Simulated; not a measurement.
ScAl: a phonon run with cutoff 200 eV

These are results of DFT PBE, scalar-relativistic, plane waves, PAW, not measurements.

Launched with:
```bash
dft run input.yaml --threads 1 --pin off --max-ram 3072MiB --backend cpu --events-out ev --progress --plain --runs-dir out
```

Input (bare energies are in eV):
```yaml
crystal:
  lattice:
    - [3.3827227812, 0.0, 0.0]
    - [0.0, 3.3827227812, 0.0]
    - [0.0, 0.0, 3.3827227812]
  atoms:
    - { symbol: Sc, position: [0.5, 0.5, 0.5] }
    - { symbol: Al, position: [0.0, 0.0, 0.0] }
basis:
  ecutwfc: 200
kpoints:
  mp_grid: { grid: [12, 12, 12] }
hamiltonian:
  xc: pbe
scf:
  occupations: { method: fermi_dirac, width: 0.15 }
output:
  eigenvalues: true
phonons:
  method: dfpt
```

From the output:
```
--- Phonons (Γ-DFPT): 2 representative perturbations + reference, on 196 of 1728 k-points (Σ response iterations 6) ---
  k mesh reduced under 8 symmetry operations, with k and −k counted as one. Each operation leaves every solved perturbation unchanged. A smaller set is not used because it would not reduce the number of displacements ...
  ASR residual: 2.047e-3 → 0.000e0 eV/Å²; symmetrization residual: 2.390e-6 eV/Å²
  ASR residual per site (eV/Å²): 1.29e-3 2.05e-3
  Γ frequencies (cm⁻¹): 0.00 0.00 0.00 261.36 261.36 261.36
  non-analytic LO–TO correction: not included (Born effective charges unavailable; polar crystals: no LO–TO splitting at Γ)
```

The run took 7.5 s on 1 thread of Intel(R) Xeon(R) Platinum 8488C (Sapphire Rapids), on a shared host, peak memory 0.47 GiB.

Beside the reference run (Plane waves to 420 eV; Γ-centred k mesh 12×12×12; Fermi-Dirac smearing of 0.15 eV. No spin polarisation. Phonons by linear response, acoustic sum rule imposed.), the optical modes at Γ (cm⁻¹, by rank, those that always equal the one before left out, no LO field; i marks imaginary):
```tsv
setting	mode 1
reference run	278
cutoff 200 eV	261
```

In a metal, frequencies and elastic constants depend on the k mesh and the smearing, soft modes and shear constants most.